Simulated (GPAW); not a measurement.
# EuZn2P2 (P-3m1) in GPAW: single point with PBE

Aim: the single point of EuZn2P2 with PBE.

Program: GPAW 26.7.0. These are calculated values, not measurements. Logs are shortened: lines on timing, memory, paths and dates and some standing lists are left out, and cuts for length are marked. The log counts tension as positive stress, the text compression.

### 1 The crystal as given

It takes space group P-3m1 (No. 164, trigonal). The conventional cell has a = 4.064 Å, b = 4.064 Å, c = 6.911 Å, α = 90.00°, β = 90.00°, γ = 120.00°. Around Eu (site symmetry -3m) lie 6 P at 3.00 Å. Zn (site symmetry 3m) is surrounded by 4 P at 2.44 to 2.51 Å. P (site symmetry 3m) is surrounded by 4 Zn at 2.44 to 2.51 Å.

The cell is a database's computed one.

### 2 Single point, PBE, collinear spin, ferromagnetic start

The input, run.py:

```python
from ase.dft.bandgap import bandgap
from ase.io import read, write
from ase.units import Bohr, GPa
from gpaw import GPAW, PW
from gpaw.elf import elf_from_dft_calculation

atoms = read('EuZn2P2.xyz')
atoms.set_initial_magnetic_moments([7.0, 0.0, 0.0, 0.0, 0.0])

calc = GPAW(mode=PW(800),
            xc='PBE',
            kpts={'size': (8, 8, 4), 'gamma': True},
            occupations={'name': 'methfessel-paxton', 'order': 0, 'width': 0.012},
            nbands=45,
            convergence={'density': 1e-05, 'energy': 1e-05},
            maxiter=150,
            txt='gpaw.txt')
atoms.calc = calc
energy = atoms.get_potential_energy()
forces = atoms.get_forces()
stress = atoms.get_stress()
calc.write('gs.gpw')
write('result.traj', atoms)
print(f'Energy: {energy:.6f} eV')
print('Forces (eV/A):')
print(forces.round(4))
print('Stress (GPa):', (stress / GPa).round(3))
print('Moments:', calc.get_magnetic_moments().round(3))
print('Fermi level:', round(calc.get_fermi_level(), 4), 'eV')
print(f'Gap: {bandgap(calc)[0]:.4f} eV, direct: {bandgap(calc, direct=True)[0]:.4f} eV')

# fields on the real-space grid
write('density.cube', atoms, data=calc.get_pseudo_density() * Bohr**3)
write('potential.cube', atoms, data=calc.get_electrostatic_potential())
write('spin.cube', atoms, data=(calc.get_pseudo_density(spin=0) - calc.get_pseudo_density(spin=1)) * Bohr**3)
write('elf.cube', atoms, data=elf_from_dft_calculation(calc).data)
```

The input, EuZn2P2.xyz:

```xyz
5
Lattice="4.0641881185 0.0000000000 0.0000000000 -2.0320940593 3.5196901564 0.0000000000 0.0000000000 0.0000000000 6.9107270400" Properties=species:S:1:pos:R:3 pbc="T T T"
Eu     0.0000000000      0.0000000000      0.0000000000
Zn    -0.0000000002      2.3464601044      4.3818057046
Zn     2.0320940594      1.1732300520      2.5289213354
P     -0.0000000002      2.3464601044      1.8675121670
P      2.0320940594      1.1732300520      5.0432148730
```

Potentials or basis: GPAW PAW data sets (gpaw-data 1.2.1), pw.

Run with:

```
OMP_NUM_THREADS=1 python run.py
```

gpaw.txt:

```text
__  _  _
 | _ |_)|_||  |
 |__||  | ||/\| - 26.7.0

Input parameters:
  mode=PW(ecut=800.0),
  convergence={'density': 1e-05, 'energy': 1e-05},
  kpts=MonkhorstPack(size=(8, 8, 4), gamma=True),
  maxiter=150,
  nbands=45,
  occupations=Occupations(name='methfessel-paxton', order=0, width=0.012),
  xc=XC(name='PBE')

Diagonalizing LCAO Hamiltonian
Converting LCAO to pw mode

         Zn  P

             Zn
         P

       Eu

Atoms  # Å, Bohr magnetons
|   | symbol |         x |        y |        z |    initial magnetic moments |
|---|--------|-----------|----------|----------|-----------------------------|
| 0 |     Eu |  0.000000 | 0.000000 | 0.000000 | ( 0.0000,  0.0000,  7.0000) |
| 1 |     Zn | -0.000000 | 2.346460 | 4.381806 | ( 0.0000,  0.0000,  0.0000) |
| 2 |     Zn |  2.032094 | 1.173230 | 2.528921 | ( 0.0000,  0.0000,  0.0000) |
| 3 |      P | -0.000000 | 2.346460 | 1.867512 | ( 0.0000,  0.0000,  0.0000) |
| 4 |      P |  2.032094 | 1.173230 | 5.043215 | ( 0.0000,  0.0000,  0.0000) |

Unit cell  # Å
| periodic |         x |        y |        z |  lengths |     angles |
|----------|-----------|----------|----------|----------|------------|
|      yes |  4.064188 | 0.000000 | 0.000000 | 4.064188 |  90.000000 |
|      yes | -2.032094 | 3.519690 | 0.000000 | 4.064188 |  90.000000 |
|      yes |  0.000000 | 0.000000 | 6.910727 | 6.910727 | 120.000000 |

Number of symmetries: 12
Symmetry operations  # r_c * U_cc + t_c -> r_c
|    | kind |            matrix            |
|----|------|------------------------------|
|  0 |  σ   |  1, 1, 0,  0,-1, 0,  0, 0, 1 |
|  1 |  S6  |  1, 1, 0, -1, 0, 0,  0, 0,-1 |
|  2 |  E   |  1, 0, 0,  0, 1, 0,  0, 0, 1 |
|  3 |  C2  |  1, 0, 0, -1,-1, 0,  0, 0,-1 |
|  4 |  C2  |  0, 1, 0,  1, 0, 0,  0, 0,-1 |
|  5 |  C3  |  0, 1, 0, -1,-1, 0,  0, 0, 1 |
|  6 |  S6  |  0,-1, 0,  1, 1, 0,  0, 0,-1 |
|  7 |  σ   |  0,-1, 0, -1, 0, 0,  0, 0, 1 |
|  8 |  σ   | -1, 0, 0,  1, 1, 0,  0, 0, 1 |
|  9 |  i   | -1, 0, 0,  0,-1, 0,  0, 0,-1 |
| 10 |  C3  | -1,-1, 0,  1, 0, 0,  0, 0, 1 |
| 11 |  C2  | -1,-1, 0,  0, 1, 0,  0, 0,-1 |

BZ-sampling:
  Number of BZ points: 256
  Number of IBZ points: 35

  Monkhorst-Pack size: [8, 8, 4]
  Monkhorst-Pack shift: [0.0625, 0.0625, 0.125]

K-points  # in reciprocal-cell coordinates
|     |                                coordinates |     weight |
|-----|--------------------------------------------|------------|
|   0 | (  0.00000000,   0.00000000,   0.00000000) | 0.00390625 |
|   1 | (  0.00000000,   0.00000000,   0.25000000) | 0.00781250 |
|   2 | (  0.00000000,   0.00000000,   0.50000000) | 0.00390625 |
|   3 | (  0.12500000,   0.00000000,  -0.25000000) | 0.02343750 |
|   4 | (  0.12500000,   0.00000000,   0.00000000) | 0.02343750 |
|   5 | (  0.12500000,   0.00000000,   0.25000000) | 0.02343750 |
|   6 | (  0.12500000,   0.00000000,   0.50000000) | 0.02343750 |
|   7 | (  0.25000000,  -0.12500000,   0.00000000) | 0.02343750 |
|   8 | (  0.25000000,  -0.12500000,   0.25000000) | 0.04687500 |
|   9 | (  0.25000000,  -0.12500000,   0.50000000) | 0.02343750 |
| ... |                                            |            |
|  34 | (  0.50000000,   0.50000000,   0.50000000) | 0.01171875 |

Plane wave coefficients: 5143
Cutoff: 800.0 eV

Spin-components: 2 (collinear spins)
Bands:           45
Projectors:      30
Spin-degeneracy: 1
Datatype:        complex128

Parallelization:
  kpt:    1
  domain: 1
  band:   1

Density:
  Valence electrons: 51.0
  Components: 2
  Grid points: [27 27 48]
  Charge: 0.0  # |e|

Potential:
  Grid points: [27 27 48]

species:
  Eu:
    name:    Europium
    Z:       63.0
    valence: 17
    core:    46
    charge:  0.0  # [|e|]
    compensation charges:
      type: gauss
      rc: 0.35  # [Å]
      lmax: 2
    cutoffs:
      filter: 1.17  # [Å]
      core: 1.91  # [Å]
    projectors
    | kind |    occ | energy [eV] | rcut [Å] |
    |------|--------|-------------|----------|
    |   5s |  2.000 |     -44.666 |    1.164 |
    |   6s |  2.000 |      -3.623 |    1.164 |
    |   5p |  6.000 |     -23.775 |    1.164 |
    |   6p |  0.000 |      -1.197 |    1.164 |
    |   5d |  0.000 |      -1.557 |    1.164 |
    |   4f |  7.000 |      -2.712 |    1.164 |
    |    d |        |      25.654 |    1.164 |
    |    f |        |      24.500 |    1.164 |

    Using partial waves for Eu as LCAO basis

  Zn:
    name:    Zinc
    Z:       30.0
    valence: 12
    core:    18
    charge:  0.0  # [|e|]
    compensation charges:
      type: gauss
      rc: 0.37  # [Å]
      lmax: 2
    cutoffs:
      filter: 2.14  # [Å]
      core: 2.28  # [Å]
    projectors
    | kind |    occ | energy [eV] | rcut [Å] |
    |------|--------|-------------|----------|
    |   4s |  2.000 |      -5.977 |    1.286 |
    |   4p |  0.000 |      -1.117 |    1.270 |
    |   3d | 10.000 |     -10.142 |    1.180 |
    |    s |        |      21.234 |    1.286 |
    |    p |        |      26.095 |    1.270 |
    |    d |        |      17.070 |    1.180 |

    Using partial waves for Zn as LCAO basis

  P:
    name:    Phosphorus
    Z:       15.0
    valence: 5
    core:    10
    charge:  0.0  # [|e|]
    compensation charges:
      type: gauss
      rc: 0.30  # [Å]
      lmax: 2
    cutoffs:
      filter: 1.69  # [Å]
      core: 1.81  # [Å]
    projectors
    | kind |    occ | energy [eV] | rcut [Å] |
    |------|--------|-------------|----------|
    |   3s |  2.000 |     -13.968 |    0.953 |
    |   3p |  3.000 |      -5.506 |    0.953 |
    |    s |        |      13.244 |    0.953 |
    |    p |        |      21.705 |    0.953 |
    |    d |        |       0.000 |    0.953 |

    Using partial waves for P as LCAO basis

Reference energy: -411409.292235  # eV

eigensolver:
  PPCG
  Converge bands: occupied
  niter=2

density mixing:
  MSR1-Mixer
  Pratt-step length: 0.05
  Maximum mixing coefficient: 0.75
  Old densities: 10
  SVD Regularization: 0.005
  Good broyden scale: 1.0
  Trust region scale: 1.0
  Backstep threshold: 4.0
  History deletion threshold: 6.0
  Fourier metric: weight=20.0, sigma=0.015

occupation numbers:
  Methfessel-Paxton:
    width: 0.0120  # eV
    order: 0

poisson solver:
  ecut: 6400.0  # eV

xc functional:
  name: PBE with 2 nearest neighbor stencil

convergence criteria:
- Maximum integral of absolute [dens]ity change: 1e-05 electrons / valence electron
- Maximum [total energy] change in last 3 cyles: 1e-05 eV / valence electron
- Maximum integral of absolute [eigenst]ate change: 4e-08 eV^2 / valence electron
maximum number of iterations: 150

SCF iterations
|iter     | |      energy | eigst |  dens |  magmom |
|---------|-|-------------|-------|-------|---------|
|iter:   1| |  -28.429558 | +0.45 |       |  +7.0067|
|iter:   2| |  -27.611873 | -0.98 | -0.95 |  +6.9582|
|iter:   3| |  -27.285783 | -2.19 | -1.24 |  +6.9609|
|iter:   4| |  -26.788953 | -1.62 | -1.29 |  +6.9690|
|iter:   5| |  -26.713060 | -1.98 | -1.45 |  +6.9797|
|iter:   6| |  -26.704913 | -2.83 | -1.60 |  +6.9918|
|iter:   7| |  -26.705690 | -3.59 | -1.87 |  +6.9849|
|iter:   8| |  -26.708111 | -3.51 | -2.15 |  +6.9876|
|iter:   9| |  -26.708251 | -4.86 | -2.86 |  +6.9928|
|iter:  10| |  -26.708353c| -5.24 | -3.15 |  +6.9981|
|iter:  11| |  -26.708368c| -6.09 | -3.44 |  +6.9980|
|iter:  12| |  -26.708375c| -6.24 | -3.72 |  +6.9990|
|iter:  13| |  -26.708375c| -7.54c| -4.24 |  +6.9996|
|iter:  14| |  -26.708376c| -7.27 | -4.52 |  +7.0001|
|iter:  15| |  -26.708376c| -8.04c| -5.11c|  +7.0001|

Converged in 15 steps
Energy contributions relative to reference atoms: (reference = -411409.292235)

Energy contributions:
  Kinetic:          22.312715
  Coulomb:         -16.786971
  Zero:              0.056841
  External:          0.000000
  Xc:              -32.290882
  Entropy:          -0.000155
  Spinorbit:         0.000000
  ----------------------------
  Free energy:     -26.708453
  Extrapolated:    -26.708376

dipole moment: (-11.289204, -19.553475, -38.392222)  # |e|*Ang

Total magnetic moment: (0.000000, 0.000000, 7.000053)

Local magnetic moments
|        x |        y |         z |
|----------|----------|-----------|
| 0.000000 | 0.000000 |  6.583112 |  # Eu   0
| 0.000000 | 0.000000 |  0.005162 |  # Zn   1
| 0.000000 | 0.000000 |  0.005162 |  # Zn   2
| 0.000000 | 0.000000 | -0.019402 |  # P    3
| 0.000000 | 0.000000 | -0.019402 |  # P    4

Fermi level: 7.618
Eigenvalues  # (at kpt = [0.000, 0.000, 0.000])
| band index |      eig [eV] | occ [0-1] |      eig [eV] | occ [0-1] |
|------------|---------------|-----------|---------------|-----------|
|          0 |       -33.648 |     1.000 |       -30.574 |     1.000 |
|        ... |               |           |               |           |
|         17 |         5.436 |     1.000 |         5.534 |     1.000 |
|         18 |         5.436 |     1.000 |         5.534 |     1.000 |
|         19 |         6.446 |     1.000 |         6.848 |     1.000 |
|         20 |         6.514 |     1.000 |         6.857 |     1.000 |
|         21 |         6.514 |     1.000 |         6.857 |     1.000 |
|         22 |         7.182 |     1.000 |         7.841 |     0.000 |
|         23 |         7.367 |     1.000 |         8.665 |     0.000 |
|         24 |         7.367 |     1.000 |         9.178 |     0.000 |
|         25 |         7.463 |     1.000 |         9.837 |     0.000 |
|         26 |         7.586 |     1.000 |         9.837 |     0.000 |
|         27 |         7.844 |     0.000 |        10.832 |     0.000 |
|         28 |         7.844 |     0.000 |        10.832 |     0.000 |
|         29 |         8.203 |     0.000 |        11.133 |     0.000 |
|         30 |         8.333 |     0.000 |        11.133 |     0.000 |
|         31 |         8.852 |     0.000 |        11.733 |     0.000 |
|        ... |               |           |               |           |
|         44 |        17.505 |     0.000 |        18.031 |     0.000 |

No gap
No difference between direct/indirect transitions

Forces  # eV/Ang
|        x |        y |        z |
|----------|----------|----------|
| -0.00000 | -0.00000 |  0.00000 |  # Eu   0
|  0.00000 | -0.00000 |  0.01932 |  # Zn   1
| -0.00000 |  0.00000 | -0.01932 |  # Zn   2
|  0.00000 | -0.00000 | -0.19210 |  # P    3
| -0.00000 |  0.00000 |  0.19210 |  # P    4

Stress tensor  # eV/Ang^3
|         x |         y |         z |
|-----------|-----------|-----------|
| -0.005703 | -0.000000 |  0.000000 |
| -0.000000 | -0.005703 |  0.000000 |
|  0.000000 |  0.000000 | -0.000901 |

# Writing to gs.gpw (mode='')
```

Run time: 13 min. Hardware: 1 thread of Arm Neoverse N1, shared host; peak memory 0.56 GiB.

Results:

- Free energy: -26.7085 eV
- Pressure: 0.7 GPa
- Largest force: 0.192 eV/Å
- Band gap on the k mesh: none (metal or under the smearing width)
- Net moment: 7.00 μB per cell
- Site moments: Eu +6.58; Zn +0.01; P -0.02 μB

Forces on the atoms (eV/Å):
```
Eu   0.000  0.000  0.000
Zn   0.000  0.000  0.019
Zn   0.000  0.000 -0.019
P    0.000  0.000 -0.192
P    0.000  0.000  0.192
```

Stress tensor (GPa, compression positive):
```
0.91 0.00 0.00
0.00 0.91 0.00
0.00 0.00 0.14
```

Levels at points of the mesh, in eV from the Fermi level:
Spin up:
| k point | band 25 | band 26 | band 27 | band 28 | band 29 | band 30 | band 31 | band 32 | band 33 | band 34 |
| --- | --- | --- | --- | --- | --- | --- | --- | --- | --- | --- |
| (0.00, 0.00, 0.00) | -0.25 | -0.15 | -0.03 | 0.23 | 0.23 | 0.58 | 0.71 | 1.23 | 1.73 | 1.73 |
| (0.00, 0.00, 0.50) | -0.25 | -0.20 | -0.15 | -0.05 | -0.05 | 0.07 | 1.67 | 1.68 | 1.68 | 3.00 |
| (0.50, 0.50, 0.00) | -0.27 | -0.22 | -0.21 | -0.21 | -0.19 | -0.14 | 2.10 | 2.56 | 4.00 | 4.53 |
| (0.50, 0.50, 0.50) | -0.24 | -0.21 | -0.21 | -0.19 | -0.11 | -0.04 | 1.30 | 1.80 | 2.32 | 3.07 |
Spin down:
```csv
k point,band 20,band 21,band 22,band 23,band 24,band 25
"(0.00, 0.00, 0.00)",-0.77,-0.76,-0.76,0.22,1.05,1.56
"(0.00, 0.00, 0.50)",-1.61,-1.50,-1.50,0.22,1.51,2.22
"(0.50, 0.50, 0.00)",-3.03,-2.90,-2.26,0.12,2.44,2.54
"(0.50, 0.50, 0.50)",-3.38,-1.73,-1.60,0.34,1.15,2.11
```

Caveat: one-centre terms of the f shell are cut off; spin-orbit coupling is left out, which moves the levels of the heavy elements; a cell with one magnetic atom can't hold antiferromagnetic order, which such compounds often take; without U or exact exchange the f levels are misplaced, which can close gaps and shift moments and volumes. The state reached can hang on the start; a lower one may exist.
